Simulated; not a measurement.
## Field gradients of Ba2MgB6O12 from run to run

Cell of run 1: a Materials Project structure (computed, not necessarily an observed phase).

Space group R-3:H (No. 148); a = 7.1494, c = 17.0625 Å, γ = 120.00°.

| site | Wyckoff | site symmetry | x | y | z |
| --- | --- | --- | --- | --- | --- |
| Ba | 6c | 3. | 0.0000 | 0.0000 | 0.7910 |
| Mg | 3a | -3. | 0.0000 | 0.0000 | 0.0000 |
| B | 18f | 1 | 0.2239 | 0.1673 | 0.4115 |
| O10 | 18f | 1 | 0.6737 | 0.1020 | 0.4125 |
| O16 | 18f | 1 | 0.0539 | 0.2151 | 0.4116 |

One atom of each set is listed; the run and its k-mesh use a cell of 21 atoms with edges of 7.03, 7.03, 7.03 Å.

All runs are DFT with the program (plane waves and PAW, scalar-relativistic unless spin–orbit coupling is named, Γ-centred meshes, Fermi–Dirac smearing where given) in this cell.

Run 1: PBE, atoms as given; 420 eV, 4×4×4 k-points, smearing 0.02 eV.
Run 2: r2SCAN, atoms as given; 500 eV, 4×4×4 k-points, smearing 0.02 eV.
Run 3: PBE with spin–orbit coupling, atoms as given; 420 eV, 4×4×4 k-points, smearing 0.02 eV.

Q: What does each run give, and what moves the gradients most?

A: 

| run | Ba V_zz (η) | B V_zz (η) | O10 V_zz (η) | O16 V_zz (η) |
| --- | --- | --- | --- | --- |
| 1 | 4.90 (0.00) | 2.42 (0.68) | -6.27 (0.34) | 7.89 (0.44) |
| 2 | 5.29 (0.00) | 2.56 (0.67) | -6.47 (0.36) | 7.94 (0.45) |
| 3 | 4.90 (0.00) | 2.42 (0.68) | -6.27 (0.34) | 7.89 (0.44) |

V_zz in 10²¹ V/m²; 4 of the 5 sets of like atoms are followed. Against run 1, the gradient tensors on these sites move by at most 0.39 in run 2 (Ba), 0.00 in run 3. Taken one at a time, the functional (r2SCAN with its higher cutoff) moves the tensors on these sites by up to 0.39 (largest principal value of the change, on Ba), spin–orbit coupling by 0.00.

In run 2 the atoms aren't at the calculated equilibrium (largest force 0.40 eV/Å).

Timing: 3 timed runs behind this (inputs of 21 atoms) took 35 s to 6.2 min of wall time each, on one thread of Arm Neoverse V1. Launch command: `dft run input.yaml --threads 1 --pin off --max-ram 2560MiB --backend cpu --events-out ev --progress --plain --runs-dir out`. The hosts were shared, so the times are rough. The program was a development build.
